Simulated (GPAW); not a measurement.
Crystal: MnSe.

```xyz
2
Lattice="0.0000 2.7343 2.7343 2.7343 0.0000 2.7343 2.7343 2.7343 0.0000" Properties=species:S:1:pos:R:3 pbc="T T T"
Se    2.7343    2.7343    2.7343
Mn    0.0000    0.0000    0.0000
```

The cell is a database's computed one.

Base run:

```yaml
Program: GPAW 26.7.0
Functional: PBEsol
Potentials_or_basis: PAW data sets generated in the run's folder for this functional
Cutoff: 600 eV
Basis: pw
k_mesh: 8 × 8 × 8
Occupations: fermi-dirac, width 0.05 eV
Spin: collinear spin, ferromagnetic start
Starting_moments: "[0.0, 4.0] μB"
```

Its results: pressure -6.2 GPa; net moment 4.68 μB per cell; site moments Se +0.06; Mn +4.14 μB.

**Question.** The run is repeated on the same cell with these changes: functional from PBEsol to LDA; potentials or basis from PAW data sets generated in the run's folder for this functional to the program's PAW data sets (release 1.2.1) made for this functional. What comes out?

**Answer.** Pressure -9.1 GPa; net moment 4.64 μB per cell; site moments Se +0.07; Mn +4.08 μB.

Caveats: a cell with one magnetic atom can't hold antiferromagnetic order, which such compounds often take.

Wall-clock times with 2 atoms in the input: PBEsol single point, 35 s; LDA band structure, 79 s. They ran on one thread of Arm Neoverse V2. The times give a sense of scale, and aren't a controlled comparison. The hosts were shared, so the times are rough.
